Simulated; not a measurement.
## Where the states of Li₃Sb lie

```cif
data_structure
_symmetry_space_group_name_H-M 'Fm-3m'
_symmetry_Int_Tables_number 225
_cell_length_a 6.5590
_cell_length_b 6.5590
_cell_length_c 6.5590
_cell_angle_alpha 90.000
_cell_angle_beta 90.000
_cell_angle_gamma 90.000
_cell_volume 282.17
loop_
_atom_site_label
_atom_site_type_symbol
_atom_site_symmetry_multiplicity
_atom_site_Wyckoff_symbol
_atom_site_fract_x
_atom_site_fract_y
_atom_site_fract_z
_atom_site_occupancy
Li1 Li 4 b 0.50000 0.00000 0.00000 1
Li2 Li 8 c 0.25000 0.75000 0.75000 1
Sb1 Sb 4 a 0.00000 0.00000 0.00000 1
```

The runs use the primitive cell with vectors (0.000, 3.280, 3.280), (3.280, 0.000, 3.280), (3.280, 3.280, 0.000) Å, to which the k mesh refers.

The cell is COD entry 1011380, as deposited and not checked against the literature; nothing was relaxed. It is an old determination, and later ones may differ.

No spin–orbit coupling, which matters for the heavy atoms here.

All numbers below come from DFT, PBE, all-electron LAPW, scalar-relativistic.

Numerical set-up: a Γ-centred 11×11×11 k mesh, Fermi–Dirac smearing of 0.08 eV, basis error target 0.5 meV/atom, no spin polarisation.

States per eV and cell, averaged over 0.6 eV, from -9.4 to 1.8 eV, with energies (bin centres) from the valence-band top; empty bins are left out. The partial columns, the largest 3 alone, are projections on Löwdin-orthogonalised atomic shells (those that the program's projection atoms carry: the occupied ones and, for some elements, an empty d or f shell; other empty shells have no column), summed over atoms of an element. Weights on diffuse s and p shells depend on that basis and aren't pure angular character.

```csv
E (eV),total,Sb 5p,Li 2s,Sb 5s
-9.2,0.46,0.00,0.20,0.25
-8.6,2.87,0.00,0.49,2.35
-3.8,0.35,0.21,0.12,0.00
-3.2,2.14,1.42,0.60,0.06
-2.6,1.47,1.08,0.29,0.05
-2.0,2.25,1.83,0.27,0.04
-1.4,1.93,1.64,0.14,0.02
-0.8,1.43,1.27,0.05,0.01
-0.2,0.43,0.40,0.01,0.00
1.0,0.21,0.01,0.17,0.01
1.6,0.68,0.04,0.47,0.03
```

Which of the resolved shells contributes most in the top eV of the valence band?

Sb 5p, with 90 % of all states there; Li 2s follows with 3 %.

Run time: the run behind this (4 atoms in its input) needed 22 s (wall time) on one thread of Arm Neoverse V2, with a peak memory of 0.35 GiB. The command was `dft run input.yaml --threads 1 --pin off --max-ram 3072MiB --backend cpu --events-out ev --progress --plain --runs-dir out`. The host was shared, so the time is rough. The program was a development build.
